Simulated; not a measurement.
Method: DFT, PBE, PAW with the program's default frozen-core files, scalar-relativistic.

Fixed geometries (conventional cell, sites, source; prototypes and MP cells may be hypothetical) and settings:

NaScO2: R-3m, a = 3.17 Å, b = 3.17 Å, c = 16.27 Å, α = 90.00°, β = 90.00°, γ = 120.00°; Na 3b (0.667 0.333 0.833), Sc 3a (0.000 0.000 0.000), O 6c (0.333 0.667 0.929); COD 1537430, reported; 9×9×9 k mesh, smearing 0.01 eV, no spin
Ag2O: Pn-3m, a = 4.73 Å, b = 4.73 Å, c = 4.73 Å, α = 90.00°, β = 90.00°, γ = 90.00°; Ag 4c (0.750 0.750 0.750), O 2a (0.000 0.000 0.000); COD 4318188, reported; 5×5×5 k mesh, smearing 0.02 eV, no spin
InAgO2: R-3m, a = 3.28 Å, b = 3.28 Å, c = 18.88 Å, α = 90.00°, β = 90.00°, γ = 120.00°; In 3b (0.333 0.667 0.167), Ag 3a (0.000 0.000 0.000), O 6c (0.000 0.000 0.110); COD 1509397, reported; 11×11×11 k mesh, smearing 0.01 eV, no spin
CdO: F-43m, a = 5.13 Å, b = 5.13 Å, c = 5.13 Å, α = 90.00°, β = 90.00°, γ = 90.00°; Cd 4a (0.000 0.000 0.000), O 4d (0.250 0.250 0.750); zincblende type, relaxed by us; 13×13×13 k mesh, smearing 0.05 eV, no spin

Semilocal functionals give too small gaps and can close them; gaps under 0.4 eV may also close off the mesh.

No spin–orbit coupling, which matters for the heavy atoms here.

Question: Order by the Bader charge on O, lowest value first.
A. InAgO2 (R-3m)
B. CdO (F-43m)
C. Ag2O (Pn-3m)
D. NaScO2 (R-3m)

Answer: D (-1.41 e), A (-1.16 e), B (-1.13 e), C (-0.95 e).

Timing: 4 timed runs behind this (inputs of 2 to 6 atoms) needed 18 to 49 s of wall time each, on 1 to 2 threads of Arm Neoverse V2 (where recorded). Some hosts were shared, so the times are rough. The program was a development build.
